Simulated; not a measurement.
Crystal: InSe.

```xyz
4
Lattice="2.0000 1.1547 8.4400 -2.0000 1.1547 8.4400 0.0000 -2.3094 8.4400" Properties=species:S:1:pos:R:3 pbc="T T T"
In    0.0000    0.0000   22.4994
In    0.0000    0.0000    0.0000
Se    0.0000    0.0000    4.3525
Se    0.0000    0.0000    9.7102
```

| Item | Value |
| --- | --- |
| Program | unnamed code |
| Task | relaxation of cell and atoms |
| Functional | revPBE0 |
| Potentials or basis | built-in PAW |
| Cutoff | 420 eV (not typed: the program's choice for these potentials) |
| k mesh | 4 × 4 × 4 |
| Occupations | fermi-dirac, width 0.05 eV |
| Spin | no spin polarisation |

At the start: volume 29.24 Å³/atom.

Question: Where does the relaxation end?

Answer: It ends after 16 steps and the volume is 38.30 Å³/atom (+31.0 %); space group R3m (No. 160, to 0.05 Å).

Step by step:
| step | energy change (eV) | largest force (eV/Å) | volume (Å³) |
| --- | --- | --- | --- |
| 1 | 0.0000 | 0.1929 | 116.95 |
| 2 | -0.0527 | 0.3314 | 128.54 |
| 3 | -0.0829 | 0.0512 | 128.63 |
| 4 | -0.0878 | 0.0665 | 128.76 |
| 5 | -0.0971 | 0.0836 | 131.32 |
| 6 | -0.1025 | 0.0306 | 133.76 |
| 7 | -0.1071 | 0.0335 | 139.71 |
| 8 | -0.1076 | 0.0048 | 139.16 |
| 9 | -0.1140 | 0.0057 | 139.16 |
| 10 | -0.1158 | 0.0038 | 141.46 |
| 11 | -0.1182 | 0.0201 | 147.24 |
| 12 | -0.1187 | 0.0324 | 151.21 |
| 13 | -0.1185 | 0.0257 | 153.72 |
| 14 | -0.1186 | 0.0052 | 152.96 |
| 15 | -0.1186 | 0.0092 | 153.19 |
| 16 | -0.1208 | 0.0094 | 153.19 |

Final structure:
```cif
data_structure
_symmetry_space_group_name_H-M 'P 1'
_symmetry_Int_Tables_number 1
_cell_length_a 10.8894
_cell_length_b 10.8894
_cell_length_c 10.8894
_cell_angle_alpha 21.589
_cell_angle_beta 21.589
_cell_angle_gamma 21.589
_cell_volume 153.19
loop_
_atom_site_label
_atom_site_type_symbol
_atom_site_fract_x
_atom_site_fract_y
_atom_site_fract_z
_atom_site_occupancy
In1 In 0.90024 0.90024 0.90024 1
In2 In 0.98843 0.98843 0.98843 1
Se1 Se 0.19462 0.19462 0.19462 1
Se2 Se 0.36072 0.36072 0.36072 1
```

Caveat: the k mesh is coarse (spacing up to 0.46 Å⁻¹), so the values aren't converged; the volume moved by over 15 %; the plane-wave basis is chosen anew once the cell has moved, so the energies of steps on either side of that aren't comparable; the volume moved by +31 % from the deposited cell, more than functionals usually miss; the PAW data sets come from PBE, with cores solved anew for the run's functional, which leaves a small shift of forces and pressure.

Cost: the revPBE0 cell relaxation behind this (4 atoms in its input) took 13 min on 2 threads of Intel Xeon 6975P-C (Granite Rapids), with a peak memory of 2.8 GiB. Command: `dft run input.yaml --threads 2 --pin off --max-ram 5632MiB --backend cpu --events-out ev --progress --plain --runs-dir out`. The host was shared, and the program was a development build.
